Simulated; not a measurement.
# AlPt (Pm-3m) under several functionals

Plane-wave DFT with scalar-relativistic PAW potentials. The same structure was relaxed (cell and atoms, symmetry kept) in separate runs at each level. Whether it is the stable form of this composition wasn't checked. No spin polarisation.

```tsv
level	cutoff (eV)	k mesh	V (Å³/atom)	a (Å)	B0 (GPa)
PBE+D3(BJ)	420	14×14×14	14.258	3.055	–
PBEsol	420	14×14×14	14.329	3.060	–
r2SCAN	500	14×14×14	14.412	3.066	203
```

Question: Where does PBE (420 eV, k mesh 14×14×14) fall?

Answer: V (Å³/atom) 14.756, a (Å) 3.090. Its volume is the largest of the set. The usual order of volumes, PBEsol < PBE, holds here (14.329, 14.756 Å³/atom). As a rule PBEsol, built on the gradient expansion of slowly varying densities, lies between LDA and PBE; PBE's stronger gradient term for exchange weakens bonds. Adding D3 to PBE changes the volume by -3.4 %; the term is attractive, so it pulls cells in. In metals the pairwise form ignores screening by the conduction electrons and often pulls in too far. r2SCAN lies 2.3 % under PBE in volume.

Spin–orbit coupling is left out, which can shift energies with elements as heavy as these.

Cost: 8 runs of about 1.6 core-minutes in all, on Intel Xeon (Ice Lake), Arm Neoverse V1 (shared hosts).